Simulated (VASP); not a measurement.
Here is a VASP 6.6.1 calculation.

File POSCAR:

```
SiC
1.0
    0.0000000000      2.1790000000      2.1790000000
    2.1790000000      0.0000000000      2.1790000000
    2.1790000000      2.1790000000      0.0000000000
Si C
1 1
Direct
    0.0000000000      0.0000000000      0.0000000000
    0.7500000000      0.7500000000      0.7500000000
```

Contents of INCAR.step1:

```
ALGO = Normal
EDIFF = 1E-8
ENCUT = 500
GGA = PE
ISMEAR = 0
KPAR = 4
LASPH = T
LCHARG = F
LREAL = F
LWAVE = T
NELM = 100
PREC = Accurate
SIGMA = 0.01
```

Contents of INCAR.step2:

```
ALGO = Exact
EDIFF = 1E-8
ENCUT = 500
GGA = PE
ISMEAR = 0
ISTART = 1
KPAR = 4
LASPH = T
LCHARG = F
LOPTICS = T
LREAL = F
LWAVE = T
NBANDS = 136
NELM = 1
PREC = Accurate
SIGMA = 0.01
```

Contents of INCAR.step3:

```
ALGO = EVGW0
EDIFF = 1E-8
ENCUT = 500
ENCUTGW = 200
GGA = PE
ISMEAR = 0
ISTART = 1
KPAR = 4
LASPH = T
LCHARG = F
LREAL = F
LWAVE = F
NBANDS = 136
NBANDSGW = 12
NELMGW = 4
NOMEGA = 50
PREC = Accurate
PRECFOCK = Fast
SIGMA = 0.01
```

File KPOINTS:

```
k-points
0
Gamma
  6 6 6
```

Potentials or basis: VASP PAW PBE potentials, release 64 (Si_GW, C_GW).

The run is started by

```sh
$ cat potpaw_PBE.64/Si_GW/POTCAR potpaw_PBE.64/C_GW/POTCAR > POTCAR
$ cp INCAR.step1 INCAR
$ mpirun -np 4 vasp_std > vasp.out
$ cp INCAR.step2 INCAR
$ mpirun -np 4 vasp_std > vasp.out
$ cp INCAR.step3 INCAR
$ mpirun -np 4 vasp_std > vasp.out
```

(1) What does it give for the quasiparticle gap?

(2) Estimate the least direct quasiparticle gap.

(3) Predict the band gap on the k mesh, mean-field level.

Results:

(1) 2.40 eV.

(2) 5.85 eV.

(3) 1.35 eV, indirect (least direct gap 4.54 eV).

Caveat: bands, screening cutoff and mesh are small and nothing is extrapolated, so the quasiparticle values aren't converged.

**What was measured.**

From “Insight into the structural, elastic and electronic properties of a new orthorhombic 6O-SiC polytype”, 2020, pmc:7200658, for a bulk crystal of SiC: band gap 2.4 eV (indirect).

A measured gap of SiC is 2.4 eV (indirect; quoted in “Insight into the structural, elastic and electronic properties of a new orthorhombic 6O-SiC polytype”, 2020, pmc:7200658); the calculated 2.40 eV misses it by 0.00 eV. The value is that of GW on PBE, without temperature or zero-point motion.

Timing: the VASP run behind this (2 atoms in its input) took 5.7 min of wall time on 4 MPI ranks of Intel Xeon Platinum 8488C (Sapphire Rapids). The host was shared, so the time is rough.
